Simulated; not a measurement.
All numbers below come from an electronic-structure code, DFT PBE, scalar-relativistic, plane waves, PAW. All cells share a 420 eV cutoff and Γ-centred k meshes spaced at most 0.3 Å⁻¹ (0.19 for metals, 2π included).

Temperature and zero-point effects are left out. The comparison covers the computed candidates alone. For metals, differences of a few meV/atom aren't resolved. Magnetic atoms first started from parallel or listed moments, and other orders weren't tried. The functional can misorder magnetic and non-magnetic phases.

3 distinct structures were compared, and only named types are asked about.

(1) Which is lower for Fe3C, the A15 or the Cu3Au (L1_2) structure, and by how much?

Results:

(1) The Cu3Au (L1_2) structure, by 41 meV/atom. It takes 9.8 Å³/atom against 9.9.

Run times: 5 of the runs behind this (PBE cell relaxation) took 12 s to 25 min of wall time each (median 61 s), on 1 to 2 threads of various AMD EPYC, Arm Neoverse and Intel Xeon processors (where recorded). Some shared hosts; development build.
